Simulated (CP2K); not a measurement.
# HfS2 under changes of volume

One of the cells (23.157 Å³/atom); the others are scaled copies at fixed shape and fractional positions:

```xyz
3
Lattice="3.6397 0.0000 0.0000 -1.8198 3.1520 0.0000 0.0000 0.0000 6.0556" Properties=species:S:1:pos:R:3 pbc="T T T"
Hf    0.0000    0.0000    0.0000
S     0.0000    2.1014    1.4294
S     1.8198    1.0507    4.6262
```

The cell is a database's computed one.

* Program: CP2K 2026.2
* Functional: PBEsol
* Potentials or basis: POTENTIAL_UZH Hf GTH-PBE-q12, S GTH-PBE-q6; TZVP-MOLOPT-PBE-GTH basis
* Density cutoff: 6123 eV
* k mesh: 8 × 8 × 5
* Occupations: fermi-dirac, width 0.05 eV
* Spin: no spin polarisation

| volume (Å³/atom) | energy over the lowest point (meV/atom) | pressure (GPa) | gap on the mesh (eV) | largest force (eV/Å) |
| --- | --- | --- | --- | --- |
| 21.768 | 13.73 | 4.7 | 1.11 | 0.812 |
| 22.231 | 3.61 | 2.4 | 1.14 | 0.522 |
| 22.694 | 0.00 | 0.2 | 1.16 | 0.252 |
| 23.157 | ? | ? | ? | ? |
| 23.620 | 9.76 | -3.5 | 1.19 | 0.232 |
| 24.084 | 22.07 | -5.0 | 1.21 | 0.450 |
| 24.547 | 38.70 | -6.5 | 1.22 | 0.652 |

Q: What does the run at 23.157 Å³/atom give?

A: Energy over the lowest point 2.23 meV/atom; pressure -1.7 GPa; gap on the mesh 1.18 eV; largest force 0.001 eV/Å.

Worked out: A Birch-Murnaghan fit of order 3 (a polynomial in V^(-2/3)) to the other rows has its minimum at 22.74 Å³/atom with B0 = V·E''(V) = 98 GPa and B' = 4.0 at fixed shape and positions, which overstates the stiffness. It gives 2.23 meV/atom at 23.157 Å³/atom, against the run's 2.23, and -dE/dV = -1.7 GPa, against -1.7. A straight line through the other rows of the gap, of slope 0.893 eV per unit of ln V, gives 1.17 eV, against the run's 1.18.

Energies are extrapolated to zero smearing.

Caveats: the potentials were made for another functional, which shifts forces and pressure; spin-orbit coupling is left out, which moves the levels of the heavy elements; an odd mesh through Γ misses points on the zone boundary, where band edges often lie; this functional lacks dispersion, which binds the layers, so the pressure and a relaxed spacing across them are unreliable; the basis of atomic orbitals isn't converged, which shifts pressures, moduli and gaps.

Cost: 7 timed runs behind this (PBEsol single point; inputs of 3 atoms) needed 18 to 24 s of wall time each (median 19 s), on one thread of Intel Xeon 6975P-C (Granite Rapids). Launch command: `OMP_NUM_THREADS=1 cp2k.psmp -i hfs2_eos.inp -o hfs2_eos.out`. The hosts were shared with other jobs, which can slow a run.
